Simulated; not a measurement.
**Clamped-ion strain scan in TiSi$_{2}$**

All numbers below come from DFT PBEsol, scalar-relativistic, plane waves, PAW. The runs took a 420 eV cutoff, a Γ-centred 14×14×14 mesh and Gaussian smearing (0.15 eV). No spin polarisation. Energies are free energies at this smearing, counted from the undisturbed cell; pressure is positive in compression.

Reference structure (relaxed at this level):

```
Ti Si
1.0
     0.00000    4.09106    4.24805
     2.38088    0.00000    4.24805
     2.38088    4.09106    0.00000
Ti Si
2 4
Direct
  0.75000 0.75000 0.75000
  0.50000 0.50000 0.50000
  0.08617 0.41383 0.08617
  0.41383 0.08617 0.41383
  0.16383 0.83617 0.16383
  0.83617 0.16383 0.83617
```

The cell is strained by ε times the Voigt pattern (1, 1, 0, 0, 0, 0) (xx, yy, zz, yz, xz, xy; engineering shear) with fractional coordinates fixed. The cell is metallic on the mesh throughout.

Task: Over the sampled range (-0.0200 to 0.0150), is the undisturbed cell the lowest point?

Result: Yes, every other sampled point lies higher.

The scan:

| ε | ΔE (meV/atom) |
| --- | --- |
| -0.0200 | 13.0 |
| -0.0100 | 3.0 |
| 0.0000 | 0.0 |
| 0.0050 | 0.9 |
| 0.0150 | 7.2 |

Time and hardware: 5 of the runs behind this (PBEsol single point; inputs of 6 atoms) took 17 to 66 s of wall time each (median 48 s), on 1 to 2 threads of Arm Neoverse V2 or Intel Xeon 6975P-C (Granite Rapids). The hosts were shared, so the times are rough. The program was a development build.
